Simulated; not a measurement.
## VO2: density of states with PBEsol+U

The system is VO2.

```
V O
1.0
     2.51207   -1.53360    0.00000
     2.51207    1.53360    0.00000
    -1.55291    0.00000    4.80323
V O
1 2
Direct
  0.00000 0.00000 0.00000
  0.26167 0.26167 0.79892
  0.73833 0.73833 0.20108
```

The cell comes from a database or a generator and needn't be the stable form of this composition.

```
Program             : unnamed code
Task                : density of states
Functional          : PBEsol
Potentials or basis : all-electron LAPW, scalar-relativistic
Cutoff              : 411 eV (chosen from the basis error)
Basis error allowed : 0.002 eV/atom
k mesh              : 10 × 10 × 6
Occupations         : fermi-dirac, width 0.05 eV
Spin                : collinear spin, ferromagnetic start
Starting moments    : [2.0, 0.0, 0.0] μB
Hubbard terms       : V d U = 6 eV
```

* Pressure: -6.7 GPa
* Largest force: 0.694 eV/Å
* Band gap on the k mesh: 1.87 eV, indirect (least direct gap 2.22 eV)
* Net moment: 1.00 μB per cell
* Absolute moment: 1.30 μB per cell
* Site moments: V +0.99; O -0.07 μB

Forces in eV/Å, atoms in the order of the input:
```
V    0.000  0.000  0.000
O   -0.023  0.000  0.694
O    0.023  0.000 -0.694
```

Stress tensor (GPa, compression positive):
```
-7.32  0.00  0.28
 0.00 -6.98  0.00
 0.28  0.00 -5.80
```

Levels at points of the mesh, in eV from the valence-band top:
Spin up:
| k point | band 16 | band 17 | band 18 | band 19 | band 20 | band 21 | band 22 | band 23 |
| --- | --- | --- | --- | --- | --- | --- | --- | --- |
| (0.00, 0.00, 0.00) | -1.58 | -0.57 | -0.53 | -0.35 | 1.87 | 2.76 | 4.87 | 5.11 |
| (0.00, 0.00, -0.50) | -1.47 | -1.45 | -0.62 | -0.56 | 1.88 | 2.84 | 4.90 | 5.13 |
| (0.00, -0.50, 0.00) | -2.70 | -1.84 | -1.66 | -1.11 | 2.23 | 2.71 | 4.34 | 4.83 |
| (0.00, -0.50, -0.50) | -2.44 | -1.73 | -1.66 | -0.88 | 2.09 | 2.69 | 4.43 | 4.89 |
| (-0.50, -0.50, 0.00) | -3.00 | -2.11 | -1.00 | -0.95 | 2.56 | 2.64 | 4.30 | 5.09 |
| (-0.50, -0.50, -0.50) | -3.00 | -2.03 | -1.23 | -0.78 | 2.55 | 2.63 | 4.12 | 5.04 |
Spin down:
| k point | band 15 | band 16 | band 17 | band 18 | band 19 | band 20 | band 21 | band 22 |
| --- | --- | --- | --- | --- | --- | --- | --- | --- |
| (0.00, 0.00, 0.00) | -3.82 | -0.68 | -0.65 | -0.45 | 2.80 | 3.36 | 4.87 | 5.65 |
| (0.00, 0.00, -0.50) | -3.32 | -1.55 | -0.72 | -0.66 | 2.80 | 3.41 | 4.84 | 5.67 |
| (0.00, -0.50, 0.00) | -3.21 | -2.19 | -1.73 | -1.20 | 3.14 | 3.70 | 4.78 | 5.10 |
| (0.00, -0.50, -0.50) | -3.16 | -1.80 | -1.71 | -0.98 | 2.98 | 3.70 | 4.82 | 5.14 |
| (-0.50, -0.50, 0.00) | -2.82 | -2.16 | -1.89 | -1.06 | 3.55 | 3.67 | 4.04 | 5.32 |
| (-0.50, -0.50, -0.50) | -2.89 | -2.26 | -2.07 | -1.29 | 3.55 | 3.65 | 4.16 | 5.25 |

States per cell in windows of 0.5 eV (zero at the valence-band top; states under -8 eV left out):
```
from (eV)    up  down
     -8.0  0.00  0.00
     -7.5  0.00  0.00
     -7.0  0.00  0.00
     -6.5  0.09  0.00
     -6.0  0.19  0.00
     -5.5  0.48  0.00
     -5.0  0.24  0.17
     -4.5  0.86  0.82
     -4.0  0.60  1.00
     -3.5  0.75  0.86
     -3.0  0.65  0.26
     -2.5  0.72  0.83
     -2.0  0.56  0.81
     -1.5  0.55  0.57
     -1.0  0.86  0.55
     -0.5  0.46  0.14
      0.0  0.00  0.00
      0.5  0.00  0.00
      1.0  0.00  0.00
      1.5  0.03  0.00
      2.0  0.70  0.00
      2.5  1.27  0.11
      3.0  0.00  0.88
      3.5  0.13  1.02
      4.0  1.06  0.24
      4.5  0.80  1.12
      5.0  0.01  1.22
      5.5  0.00  0.42
```

It took 3.8 min on 4 threads of Intel(R) Xeon(R) Platinum 8488C (Sapphire Rapids) (shared host), peak memory 2.6 GiB.

Caveat: the magnetic state may not be the lowest; U is the effective U less J, on atomic orbitals that reach past the spheres; the density of states is complete only up to the lowest level of the last band computed. A k mesh can miss the band edges.
